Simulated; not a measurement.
**TaS2: stress in a strained cell**

Aim: deform TaS2 (zz strain of -2 %) and compute stress, forces and field gradients with LAPW, PAW and all-electron datasets made for the crystal.

Program: an electronic-structure code. Level of theory: DFT LDA, scalar-relativistic. These are calculated values, not measurements.

### 1 The structure to begin with

Symmetry: R3m, No. 160, trigonal system. The conventional cell has a = 3.338 Å, b = 3.338 Å, c = 18.985 Å, α = 90.00°, β = 90.00°, γ = 120.00°. Around Ta (site symmetry 3m) lie 6 S at 2.47 Å. S (site symmetry 3m) is surrounded by 3 Ta at 2.47 Å.

Structure file:

```cif
data_structure
_symmetry_space_group_name_H-M 'P 1'
_symmetry_Int_Tables_number 1
_cell_length_a 6.6153
_cell_length_b 6.6153
_cell_length_c 6.6153
_cell_angle_alpha 29.223
_cell_angle_beta 29.223
_cell_angle_gamma 29.223
_cell_volume 61.05
loop_
_atom_site_label
_atom_site_type_symbol
_atom_site_fract_x
_atom_site_fract_y
_atom_site_fract_z
_atom_site_occupancy
Ta1 Ta 0.16675 0.16675 0.16675 1
S1 S 0.58181 0.58181 0.58181 1
S2 S 0.41845 0.41845 0.41845 1
```

Atoms are numbered in the order of the input: Ta1, S2, S3.

### 2 The deformed structure

Space group R3m before, R3m after.

### 3 All-electron LAPW

input.yaml

```yaml
crystal:
  lattice:
    - [1.6688130158, 0.9634896439, 6.2018453113]
    - [-1.6688130158, 0.9634896439, 6.2018453113]
    - [0.0, -1.9269792878, 6.2018453113]
  atoms:
    - { symbol: Ta, position: [0.16674899, 0.16674899, 0.16674899] }
    - { symbol: S, position: [0.58180508, 0.58180508, 0.58180508] }
    - { symbol: S, position: [0.41844593, 0.41844593, 0.41844593] }
kpoints:
  mp_grid: { grid: [13, 13, 13] }
  band_path:
    path:
      - [0.0, 0.0, 0.0]
      - [-0.5, -0.5, -0.5]
      - [-0.5, -0.1827568497, -0.8172431503]
      - [-0.1827568497, 0.1827568497, -0.5]
      - [0.0, 0.0, -0.5]
      - [0.0, 0.0, 0.0]
      - [0.0, 0.3413784248, -0.3413784248]
      - [-0.3413784248, 0.0, -0.6586215752]
      - [-0.5, 0.0, -0.5]
    npoints: 5
scf:
  occupations: { method: fermi_dirac, width: 0.03 }
hamiltonian:
  xc: lda
  pseudopotentials: { kind: all_electron, lapw: { basis_error: 0.001 } }
output:
  forces: true
  stress: true
  eigenvalues: true
```

Run with:

```console
> dft run input.yaml --threads 1 --pin off --max-ram 6144MiB --backend cpu --events-out ev --progress --plain --runs-dir out
```

### 4 PAW on the default files

input.yaml

```yaml
crystal:
  lattice:
    - [1.6688130158, 0.9634896439, 6.2018453113]
    - [-1.6688130158, 0.9634896439, 6.2018453113]
    - [0.0, -1.9269792878, 6.2018453113]
  atoms:
    - { symbol: Ta, position: [0.16674899, 0.16674899, 0.16674899] }
    - { symbol: S, position: [0.58180508, 0.58180508, 0.58180508] }
    - { symbol: S, position: [0.41844593, 0.41844593, 0.41844593] }
kpoints:
  mp_grid: { grid: [13, 13, 13] }
scf:
  occupations: { method: fermi_dirac, width: 0.03 }
hamiltonian:
  xc: lda
  pseudopotentials: { kind: paw }
output:
  forces: true
  stress: true
  eigenvalues: true
  efg: { contact_densities: true }
  write_density: true
  write_potential: true
  elf: true
  volumetric_format: npy
```

### 5 Datasets made for this crystal

input.yaml: that of step 4 with these lines changed.

```diff
@@ -15,3 +15,3 @@
   xc: lda
-  pseudopotentials: { kind: paw }
+  pseudopotentials: { kind: all_electron, datasets: crystal }
 output:
@@ -21,5 +21 @@
   efg: { contact_densities: true }
-  write_density: true
-  write_potential: true
-  elf: true
-  volumetric_format: npy
```

(Steps that only read results are left out.)

Before running it: what results should come out? Wanted: pressure; largest shear or deviatoric stress.

The runs gave:

| quantity | value |
| --- | --- |
| pressure | LAPW -2.91, PAW -2.92, crystal datasets -2.91 GPa |
| largest shear or deviatoric stress (LAPW) | 3.42 GPa |

The largest part of the stress beyond the pressure is 3.42 GPa in size, in the zz component; the atoms are carried along and not relaxed. No run of the undeformed cell stands beside it, so the pressure holds what the given cell had before the change. PAW: stress within 0.02 GPa of LAPW, forces within 2 meV/Å. Crystal datasets: stress within 0.01 GPa of LAPW, forces within 1 meV/Å. Spin-orbit coupling is left out, though the cell holds Ta; in elements this heavy it can shift bands and gaps by tenths of an eV. TaS2 has an odd count of electrons, so a run without spin can force a false metal and spoil its energy.

Timing: 3 timed runs behind this (inputs of 3 atoms) took 38 s to 5.1 min of wall time each, on one thread of Arm Neoverse V2. The hosts were shared with other jobs. The program was a development build.
